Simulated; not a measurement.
## Sr-87 NMR of the central transition in Sr4Ti3O10

Cell: a Materials Project structure (computed, not necessarily an observed phase), taken as it stands.

Space group I4/mmm (No. 139); a = 3.9107, c = 28.1832 Å.

```
site  Wyckoff  site symmetry       x       y       z
 Sr1       4e            4mm  0.0000  0.0000  0.5685
 Sr3       4e            4mm  0.0000  0.0000  0.2976
 Ti5       2a          4/mmm  0.0000  0.0000  0.0000
 Ti6       4e            4mm  0.0000  0.0000  0.8599
  O8       8g           2mm.  0.0000  0.5000  0.1389
  O9       4e            4mm  0.0000  0.0000  0.7906
 O11       4c           mmm.  0.5000  0.0000  0.0000
 O13       4e            4mm  0.0000  0.0000  0.0695
```

One atom of each set is listed; the run and its k-mesh use a cell of 17 atoms with edges of 14.36, 14.36, 14.36 Å.

Method: Kohn–Sham DFT, LDA, plane waves and PAW (field gradients read without the response of the frozen cores, which leaves them typically 4 to 6 % off), scalar-relativistic, 420 eV cutoff, Γ-centred 8×8×8 k-points, Fermi–Dirac smearing 0.02 eV.

Sr-87 has I = 9/2 and Q = 305.0 mb (Pyykkö 2018); at 11.7 T its Larmor frequency is ν₀ = 21.7 MHz. Only the quadrupole interaction is simulated: positions count from each site's isotropic chemical shift, and shift anisotropy, dipolar and J coupling are left out, though they dominate static lines narrower than about 10 kHz.

Simulated pattern of one Sr site (static powder, Gaussian broadening 20 kHz):

```csv
offset (kHz),height
-255.5,2
-242.3,37
-229.1,100
-215.9,86
-202.7,61
-189.5,50
-176.3,44
-163.1,40
-149.9,37
-136.7,35
-123.5,34
-110.3,33
-97.1,32
-84.0,31
-70.8,30
-57.6,30
-44.4,30
-31.2,30
-18.0,29
-4.8,28
8.4,24
21.6,24
34.8,25
48.0,27
61.2,28
74.4,31
87.6,35
100.8,43
114.0,61
127.2,71
140.4,26
153.6,2
```

(1) Which |C_Q| and η does the pattern imply?

Results:

(1) The pattern spans 364 kHz before broadening and its centre of gravity is at -69.9 kHz, which fixes P_Q; the places of the horns and steps fix η. That gives P_Q = 33.0 MHz, |C_Q| = 33.0 MHz and η = 0.00, the values that the calculation gives site Sr3 (9 O at 2.49–2.77 Å). The other sites have |C_Q| = 5.32 MHz. The sign of C_Q can't be read from the pattern.

An axis of threefold or higher order runs through Sr3, so V_zz lies along it and η is zero.

At this cell the LDA pressure is -8 GPa, so with LDA the cell would shrink if it were relaxed. Without spin–orbit coupling (the program notes it for Sr) the gradients can shift by some per cent, and by up to a factor of two, as the program warns.

Time and hardware: the run behind this (17 atoms in its input) took 82 s (wall time) on one thread of Intel Xeon Platinum 8259CL (Skylake/Cascade Lake), with a peak memory of 0.97 GiB. Launch command: `dft run input.yaml --threads 1 --pin off --max-ram 3072MiB --backend cpu --events-out ev --progress --plain --runs-dir out`. The host was shared, so the time is rough. The program was a development build.
